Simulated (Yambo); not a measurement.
A run of Yambo 5.3.0 is set up as follows.

The input g0w06.in:

```
gw0
dyson
el_el_corr
rim_cut
HF_and_locXC
ppa
em1d
RandQpts= 1000000
RandGvec= 50 RL
EXXRLvcs= 86 Ry
VXCRLvcs= 86 Ry
Chimod= "HARTREE"
% BndsRnXp
 1 | 231 |
%
NGsBlkXp= 5 Ry
% LongDrXp
 1 | 1 | 1 |
%
PPAPntXp= 27.21138 eV
% GbndRnge
 1 | 231 |
%
GTermKind= "BG"
DysSolver= "n"
ExtendOut
% QPkrange
 1 | 1 | 29 | 36 |
 8 | 8 | 29 | 36 |
%
```

The input scf.in:

```
&CONTROL
  calculation = 'scf'
  prefix = 'pwscf'
  outdir = './tmp'
  pseudo_dir = './pseudo'
/
&SYSTEM
  ibrav = 0
  nat = 2
  ntyp = 2
  ecutwfc = 86
  nbnd = 46
  occupations = 'smearing'
  smearing = 'fd'
  degauss = 0.00367493
  noncolin = .true.
  lspinorb = .true.
  force_symmorphic = .true.
/
&ELECTRONS
  conv_thr = 4d-10
  electron_maxstep = 120
  mixing_beta = 0.5
/
ATOMIC_SPECIES
Bi   208.9804 Bi.upf
Se    78.9710 Se.upf
CELL_PARAMETERS angstrom
   0.0000000000    2.9950000000    2.9950000000
   2.9950000000    0.0000000000    2.9950000000
   2.9950000000    2.9950000000    0.0000000000
ATOMIC_POSITIONS crystal
Bi     0.0000000000    0.0000000000    0.0000000000
Se     0.5000000000    0.5000000000    0.5000000000
K_POINTS automatic
8 8 8 0 0 0
```

The input nscf.in:

```
&CONTROL
  calculation = 'nscf'
  prefix = 'pwscf'
  outdir = './tmp'
  pseudo_dir = './pseudo'
/
&SYSTEM
  ibrav = 0
  nat = 2
  ntyp = 2
  ecutwfc = 86
  nbnd = 231
  occupations = 'smearing'
  smearing = 'fd'
  degauss = 0.00367493
  noncolin = .true.
  lspinorb = .true.
  force_symmorphic = .true.
/
&ELECTRONS
  conv_thr = 1d-08
  diago_full_acc = .true.
  diago_thr_init = 1d-06
/
ATOMIC_SPECIES
Bi   208.9804 Bi.upf
Se    78.9710 Se.upf
CELL_PARAMETERS angstrom
   0.0000000000    2.9950000000    2.9950000000
   2.9950000000    0.0000000000    2.9950000000
   2.9950000000    2.9950000000    0.0000000000
ATOMIC_POSITIONS crystal
Bi     0.0000000000    0.0000000000    0.0000000000
Se     0.5000000000    0.5000000000    0.5000000000
K_POINTS automatic
4 4 4 0 0 0
```

Potentials or basis: PseudoDojo 0.4 FR PBEsol standard.

The run is started by

```bash
$ OMP_NUM_THREADS=1 pw.x -in scf.in > scf.out
$ OMP_NUM_THREADS=1 pw.x -in nscf.in > nscf.out
$ cd tmp/pwscf.save; p2y; mv SAVE ../..; cd ../..
$ OMP_NUM_THREADS=1 yambo
$ mkdir -p g0w06; ln -s $PWD/g0w00/ndb.pp* g0w06/
$ mkdir -p g0w06; ln -s $PWD/g0w00/ndb.RIM g0w06/
$ OMP_NUM_THREADS=1 yambo -F g0w06.in -J g0w06 -C g0w06_out
```

Problem. What does it give for the band gap on the k mesh, mean-field level?

Solution. None (metal or under the smearing width).

Quasiparticle terms (eV):
| k point | band | Kohn-Sham level | Vxc | Σx | Σc | Z | result |
| --- | --- | --- | --- | --- | --- | --- | --- |
| (0.000, 0.000, 0.000) | 29 | -2.61 | -12.93 | -16.34 | 2.23 | 0.73 | -3.48 |
| (0.000, 0.000, 0.000) | 30 | -2.61 | -12.93 | -16.34 | 2.23 | 0.74 | -3.48 |
| (0.000, 0.000, 0.000) | 31 | 1.37 | -13.07 | -12.43 | -1.95 | 0.75 | 0.38 |
| (0.000, 0.000, 0.000) | 32 | 1.37 | -13.07 | -12.43 | -1.95 | 0.75 | 0.38 |
| (0.000, 0.000, 0.000) | 33 | 3.88 | -11.84 | -8.32 | -4.97 | 0.73 | 2.82 |
| (0.000, 0.000, 0.000) | 34 | 3.88 | -11.84 | -8.32 | -4.96 | 0.71 | 2.85 |
| (0.000, 0.000, 0.000) | 35 | 3.88 | -11.84 | -8.32 | -4.96 | 0.74 | 2.82 |
| (0.000, 0.000, 0.000) | 36 | 3.88 | -11.84 | -8.32 | -4.95 | 0.72 | 2.85 |
| (0.250, -0.500, -0.250) | 29 | -1.75 | -13.65 | -16.36 | 1.75 | 0.73 | -2.44 |
| (0.250, -0.500, -0.250) | 30 | -1.75 | -13.65 | -16.36 | 1.75 | 0.73 | -2.44 |
| (0.250, -0.500, -0.250) | 31 | -0.02 | -11.76 | -11.83 | -1.16 | 0.77 | -0.97 |
| (0.250, -0.500, -0.250) | 32 | -0.02 | -11.76 | -11.83 | -1.16 | 0.77 | -0.97 |
| (0.250, -0.500, -0.250) | 33 | 3.96 | -12.86 | -9.51 | -4.57 | 0.82 | 2.96 |
| (0.250, -0.500, -0.250) | 34 | 3.96 | -12.86 | -9.51 | -4.57 | 0.82 | 2.96 |
| (0.250, -0.500, -0.250) | 35 | 4.21 | -11.75 | -8.04 | -4.78 | 0.79 | 3.37 |
| (0.250, -0.500, -0.250) | 36 | 4.21 | -11.75 | -8.04 | -4.78 | 0.79 | 3.37 |

Caveat: the k mesh is coarse (spacing up to 0.45 Å⁻¹), so the values aren't converged; the potentials hold a filled d shell without the s and p states of that shell, which can shift GW gaps by tenths of an eV, either way; the plasmon-pole model is rough for a metal; the ground state has no gap, which makes the many-body step unreliable; this version prints the column dSc/dw multiplied by 27.2; the terminator is approximate in this version, by hundredths of an eV.

Time and hardware: the Yambo run behind this (2 atoms in its input) needed 2.1 min (wall time) on one thread of AMD EPYC 9R45 (Zen 5). The host was shared with other jobs, which can slow a run. The ground-state run before it isn't counted.
